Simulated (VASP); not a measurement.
# SiS₂: molecular dynamics with a thermostat

SiS₂, Ibam (no. 72), 12 atoms in the cell. PBE, molecular dynamics; PAW potentials S, Si (PBE set).

Ensemble: Nose-Hoover; Target temperature (K): 1000.

## Input

INCAR:
```
ALGO     = Normal         # electronic algorithm
EDIFF    = 1E-6           # SCF threshold, eV
ENCUT    = 260            # plane-wave cutoff, eV
GGA      = PE             # functional
IBRION   = 0              # ionic algorithm
ISIF     = 2              # what is computed and relaxed
ISMEAR   = 0              # smearing method
ISYM     = 0            
KPAR     = 2            
LASPH    = True           # aspherical terms in the spheres
LCHARG   = False          # write CHGCAR
LREAL    = Auto         
LWAVE    = False          # write WAVECAR
MDALGO   = 2            
NELM     = 60             # most SCF steps
NELMIN   = 4            
NSW      = 60             # ionic steps
POTIM    = 2.0            # step
PREC     = Normal         # precision mode
RANDOM_SEED= 161999 0 0   
SIGMA    = 0.05           # smearing width, eV
SMASS    = 0            
TEBEG    = 1000          
```

KPOINTS:
```
k-points
0
Monkhorst-Pack
  2 1 2
```

POSCAR:
```
SiS2
1.0
    5.5640000000      0.0000000000      0.0000000000
    0.0000000000      9.5450000000      0.0000000000
    0.0000000000      0.0000000000      5.5520000000
S Si
8 4
Direct
    0.2088000000      0.8818000000      0.5000000000
    0.2912000000      0.6182000000      0.0000000000
    0.7912000000      0.8818000000      0.0000000000
    0.7088000000      0.6182000000      0.5000000000
    0.7088000000      0.3818000000      0.0000000000
    0.7912000000      0.1182000000      0.5000000000
    0.2912000000      0.3818000000      0.5000000000
    0.2088000000      0.1182000000      0.0000000000
    0.0000000000      0.0000000000      0.2500000000
    0.0000000000      0.0000000000      0.7500000000
    0.5000000000      0.5000000000      0.7500000000
    0.5000000000      0.5000000000      0.2500000000
```

Commands:
```
cat potpaw_PBE.64/S/POTCAR potpaw_PBE.64/Si/POTCAR > POTCAR
mpirun -np 2 vasp_std > vasp.out
```

## Result

- Mean temperature (K): 1025
- Rise of the mean potential energy above the start (meV/atom): 129.2
- Electronic steps per ionic step after the first: 5.7

Course of the run:

| Time (fs) | Temperature (K) | Potential energy less the first (meV/atom) |
|---|---|---|
| 2 | 1000 | 0.0 |
| 12 | 634 | 45.8 |
| 20 | 562 | 64.2 |
| 30 | 880 | 62.3 |
| 38 | 947 | 97.7 |
| 48 | 1142 | 136.5 |
| 56 | 1196 | 180.5 |
| 66 | 1320 | 213.1 |
| 74 | 1755 | 181.7 |
| 84 | 1407 | 177.7 |
| 92 | 878 | 188.7 |
| 102 | 638 | 183.0 |
| 110 | 948 | 128.5 |
| 120 | 1000 | 96.4 |

REPORT:
```
MDALGO =   2
               SCALING =       0
                 CNEXP =     9.000   14.000
           RANDOM_SEED =            161999                0                0

   original number of atomic DOF:         33
   number of independent constraints:      0
   number of active DOF:                  33

========================================
         MD step No.       1
========================================

  Atomic velocities initialized by STEP_tb

  >Energies
                    E_tot             E_pot             E_kin               EPS                ES
   e_b>   -0.61107995E+02   -0.62530230E+02    0.14222351E+01    0.00000000E+00    0.00000000E+00

  >Temperature
               T_sim     T_inst
   tmprt>   1000.000   1000.258

  >Thermostat:
           s(n+1) sdot(n+1)      s(n)   sdot(n)        Qs
   s_b>   0.00000   0.00001   0.00000   0.00000   0.28736

           RANDOM_SEED =            161999               72                0

[... steps left out ...]

========================================
         MD step No.      60
========================================

  >Energies
                    E_tot             E_pot             E_kin               EPS                ES
   e_b>   -0.61109747E+02   -0.61372980E+02    0.14219741E+01    0.59128579E-01   -0.12178703E+01

  >Temperature
               T_sim     T_inst
   tmprt>   1000.000   1000.074

  >Thermostat:
           s(n+1) sdot(n+1)      s(n)   sdot(n)        Qs
   s_b>  -0.40582   0.02224  -0.42826   0.02265   0.28736

           RANDOM_SEED =            161999               72                0
```

OSZICAR:
```
N       E                     dE             d eps       ncg     rms          rms(c)
DAV:   1     0.246581366094E+03    0.24658E+03   -0.18169E+04   156   0.791E+02
DAV:   2    -0.434596892013E+02   -0.29004E+03   -0.27948E+03   209   0.193E+02
DAV:   3    -0.639019911384E+02   -0.20442E+02   -0.20325E+02   184   0.584E+01
DAV:   4    -0.644843332570E+02   -0.58234E+00   -0.58118E+00   208   0.105E+01
DAV:   5    -0.644954177536E+02   -0.11084E-01   -0.11076E-01   184   0.154E+00    0.273E+01
DAV:   6    -0.627791280558E+02    0.17163E+01   -0.29704E+00   184   0.604E+00    0.161E+01
DAV:   7    -0.625569657187E+02    0.22216E+00   -0.26689E+00   184   0.577E+00    0.352E+00
DAV:   8    -0.625318532322E+02    0.25112E-01   -0.31316E-01   184   0.225E+00    0.149E+00
DAV:   9    -0.625311602158E+02    0.69302E-03   -0.12024E-02   184   0.455E-01    0.638E-01
DAV:  10    -0.625300786696E+02    0.10815E-02   -0.86609E-03   184   0.348E-01    0.828E-02
DAV:  11    -0.625301995263E+02   -0.12086E-03   -0.69480E-04   184   0.121E-01    0.167E-01
DAV:  12    -0.625301968978E+02    0.26285E-05   -0.25296E-05   184   0.204E-02    0.726E-02
[... left out ...]
     59 T=  1055. E= -.61110092E+02 F= -.61385152E+02 E0= -.61385152E+02  EK= 0.15000E+01 SP= -.13E+01 SK= 0.57E-01
[... last step whole ...]
       N       E                     dE             d eps       ncg     rms          rms(c)
DAV:   1    -0.613727901473E+02    0.12362E-01   -0.12727E-03   312   0.267E+00    0.115E-01
DAV:   2    -0.613729819815E+02   -0.19183E-03   -0.20910E-03   184   0.192E-01    0.815E-02
DAV:   3    -0.613729830628E+02   -0.10812E-05   -0.54633E-05   200   0.354E-02    0.450E-02
DAV:   4    -0.613729802778E+02    0.27849E-05   -0.52700E-06   184   0.101E-02    0.319E-02
DAV:   5    -0.613729796482E+02    0.62958E-06   -0.42196E-06   176   0.816E-03
     60 T=  1000. E= -.61109747E+02 F= -.61372980E+02 E0= -.61372980E+02  EK= 0.14220E+01 SP= -.12E+01 SK= 0.59E-01
```

Limits: 120 fs of 12 atoms are too short for converged averages.

VASP 6.6.1 took 223 s on 2 cores (AMD EPYC 7R43 (Zen 3)), a shared host.
